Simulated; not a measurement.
Input and command of a calculation (plane waves; scalar-relativistic PAW potentials unless the input names others):

```yaml
crystal:
  lattice:
    - [3.5146533259, -2.0292568348, 0.0024071807]
    - [3.5146533259, 2.0292568348, 0.0024071807]
    - [-2.3487691783, 0.0, 17.518479175]
  atoms:
    - { symbol: Te, position: [0.2444683533, 0.2444683533, 0.7336709418] }
    - { symbol: Te, position: [0.9631386178, 0.9631386178, 0.8888990336] }
    - { symbol: Te, position: [0.8589295447, 0.8589295447, 0.5767457619] }
    - { symbol: Te, position: [0.7555316467, 0.7555316467, 0.2663290582] }
    - { symbol: Te, position: [0.0368613822, 0.0368613822, 0.1111009664] }
    - { symbol: Te, position: [0.1410704553, 0.1410704553, 0.4232542381] }
    - { symbol: Pt, position: [0.5513736002, 0.5513736002, 0.6543182712] }
    - { symbol: Pt, position: [0.4486263998, 0.4486263998, 0.3456817288] }
    - { symbol: Pt, position: [0.3471679088, 0.3471679088, 0.0417349976] }
    - { symbol: Pt, position: [0.6528320912, 0.6528320912, 0.9582650024] }
basis:
  ecutwfc: 420
kpoints:
  mp_grid: { grid: [12, 12, 2] }
hamiltonian:
  xc: pbe
  hubbard: { sites: [{ species: Pt, l: f, u_eff: 4.0 }] }
scf:
  occupations: { method: gaussian, width: 0.1 }
  max_iter: 75
output:
  forces: true
  eigenvalues: true
  stress: true
```

```bash
dft run input.yaml --threads 4 --pin off --max-ram 10240MiB --backend cpu --events-out ev --progress --plain --runs-dir out
```

Q: What is wrong with this input?

A: The program refuses it, because of a U on a shell that isn't there (hamiltonian.hubbard: not typed → {"sites": [{"species": "Pt", "l": "f", "u_eff": 4.0}]}). Without that key it is accepted.

Abridged log:
```
Error: inconsistent input (hamiltonian.hubbard.sites[].l, hamiltonian.hubbard.sites[].shell): hamiltonian.hubbard: the Pt pseudopotential carries no l=3 pseudo-atomic shell — pick an l its table provides
```